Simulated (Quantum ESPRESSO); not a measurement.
Crystal: TaF3.

```
Ta F
1.0
     3.90120    0.00000    0.00000
     0.00000    3.90120    0.00000
     0.00000    0.00000    3.90120
Ta F
1 3
Direct
  0.00000 0.00000 0.00000
  0.00000 0.00000 0.50000
  0.00000 0.50000 0.00000
  0.50000 0.00000 0.00000
```

```yaml
Program: Quantum ESPRESSO 7.5
Task: single point
Functional: PBE
Potentials_or_basis: SSSP 1.3 efficiency PBE
Cutoff: 748 eV
Density_cutoff: 5987 eV
k_mesh: 7 × 7 × 7
Occupations: fermi-dirac, width 0.05 eV
Spin: no spin polarisation
```

On this cell: pressure 25.9 GPa; largest force zero by symmetry; band gap on the k mesh none (metal or under the smearing width).

The same run follows on a disturbed copy (atoms moved at random, drawn with an rms of 0.05 Å):

```xyz
4
Lattice="3.9012 0.0000 0.0000 0.0000 3.9012 0.0000 0.0000 0.0000 3.9012" Properties=species:S:1:pos:R:3 pbc="T T T"
Ta   -0.0453   -0.0278   -0.0058
F    -0.0072   -0.0423    1.9754
F    -0.0153    1.9769    0.0355
F     1.9171   -0.0592    0.0301
```

Question: What does the disturbed cell give?

Answer: The energy (extrapolated to zero smearing) moves by +21.1 meV/atom; pressure 26.5 GPa; largest force 2.365 eV/Å; band gap on the k mesh none (metal or under the smearing width).

Forces in eV/Å, atoms in the order of the input:
```
Ta   0.606  1.867  1.318
F   -0.109  0.066 -1.109
F   -0.087 -2.043 -0.109
F   -0.411  0.110 -0.100
```

Stress tensor (GPa, compression positive):
```
26.01 -0.07 -0.21
-0.07 27.14 -0.15
-0.21 -0.15 26.33
```

Caveats: so large a pressure means that the cell lies far from this level's equilibrium, or that cutoff or potentials fall short (some runs).

Cost: of two timed runs behind this (PBE single point; inputs of 4 atoms), the shorter needed 20 s of wall time and the longer 73 s, on one thread of Intel Xeon 6975P-C (Granite Rapids). Launch command of the longer: `OMP_NUM_THREADS=1 pw.x -in pw.in > pw.out`. The hosts were shared, so the times are rough.
